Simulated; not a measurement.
GdIn3: energy against volume and a worked fit

```cif
data_structure
_symmetry_space_group_name_H-M 'P 1'
_symmetry_Int_Tables_number 1
_cell_length_a 4.6393
_cell_length_b 4.6393
_cell_length_c 4.6393
_cell_angle_alpha 90.000
_cell_angle_beta 90.000
_cell_angle_gamma 90.000
_cell_volume 99.85
loop_
_atom_site_label
_atom_site_type_symbol
_atom_site_fract_x
_atom_site_fract_y
_atom_site_fract_z
_atom_site_occupancy
Gd1 Gd 0.00000 0.00000 0.00000 1
In1 In 0.50000 0.50000 0.00000 1
In2 In 0.00000 0.50000 0.50000 1
In3 In 0.50000 0.00000 0.50000 1
```

The cell comes from a database or a generator and needn't be the stable form of this composition.

The cell was scaled at fixed shape and fractions and run with an electronic-structure code, all-electron LAPW, scalar-relativistic; PBEsol, k mesh 6 × 6 × 6 on the cell of 4 atoms, fermi-dirac occupations of 0.05 eV, collinear spin, ferromagnetic start, no spin-orbit coupling. Energies are those that the program minimises, any entropy of the smearing included. For a metal such a mesh isn't converged to the digits shown. The magnetic state is the one that the start led to, which needn't be the lowest. Plain semilocal runs treat an open f shell poorly.

```tsv
V (Å³/atom)	energy over the lowest row (meV/atom)
23.4659	2.88
23.9651	0.00
24.4644	1.20
24.9637	6.01
25.4630	14.04
25.9622	?
26.4615	38.24
```

Fit the third-order Birch-Murnaghan form, give V0, B0 and B′, and predict the energy left open.

With y = (V0/V)^(2/3), E = E0 + (9 V0 B0/16) [(y - 1)³ B′ + (y - 1)² (6 - 4y)]. Least squares through the rows shown give V0 = 24.0590 Å³/atom, E0 = -0.07 meV, B0 = 61.66 GPa (1 eV/Å³ = 160.218 GPa) and B′ = 4.88, with a largest miss of 0.01 meV. At V = 25.9622 the form with these constants gives 24.89 meV; the run gave 24.89 meV an atom.

Run time: the PBEsol equation of state behind this (4 atoms in its input) took 1.8 min of wall time on 4 threads of Arm Neoverse V2. The host was shared, and the program was a development build.
